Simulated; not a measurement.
# TiRu: frozen-core PAW against all-electron methods

```yaml
crystal:
  lattice:
    - [3.06700, 0.00000, 0.00000]
    - [0.00000, 3.06700, 0.00000]
    - [0.00000, 0.00000, 3.03633]
  atoms:
    - { symbol: Ti, position: [0.50000, 0.50000, 0.50000] }
    - { symbol: Ru, position: [0.00000, 0.00000, 0.00000] }
```

Atoms are numbered in the order listed.

The cell comes from COD entry 1527977, which wasn't checked; take it as a given geometry. The listed cell was then made from it by scaling, straining or moving an atom.

All numbers are computed: DFT, PBEsol, PAW with the program's default frozen-core files, scalar-relativistic; DFT, PBEsol, all-electron PAW with datasets made for the crystal, scalar-relativistic; DFT, PBEsol, all-electron LAPW, scalar-relativistic.

For PAW: a Γ-centred 12×12×12 k mesh, Fermi–Dirac smearing of 0.05 eV, cutoff 420 eV, no spin polarisation; the PAW files were made with PBE, and the program remakes their frozen cores for this functional. The crystal-made all-electron datasets (AE datasets) take a cutoff of 320 eV at this cell. LAPW targets a basis error of 0.5 meV/atom. The runs share mesh, smearing and spin set-up. Plane-wave (PAW) pressures include the program's estimate of the Pulay term.

Stress and pressure are positive in compression.

No spin–orbit coupling: at heavy atoms the gradients can be off by tens of per cent for that reason.

In a metal, gradients converge slowly with the k mesh: the values move by tens of per cent from one mesh to another, at times in sign, so only the comparison on one mesh counts.

| quantity | PAW | AE datasets | LAPW |
| --- | --- | --- | --- |
| pressure (GPa) | -2.38 | -2.41 | -2.41 |
| stress xx (GPa) | -3.43 | -3.46 | -3.46 |
| stress zz (GPa) | -0.28 | -0.31 | -0.31 |
| field gradient Vzz at Ru2 (10²¹ V/m²) | -1.13 | -1.17 | – |

PAW's pressure differs from the LAPW value by +0.03 GPa.

Time and hardware: 3 timed runs behind this (inputs of 2 atoms) took 6.9 to 73 s of wall time each, on one thread of Arm Neoverse V2. Launch command: `dft run input.yaml --threads 1 --pin off --max-ram 3072MiB --backend cpu --events-out ev --progress --plain --runs-dir out`. The hosts were shared with other jobs. The program was a development build.
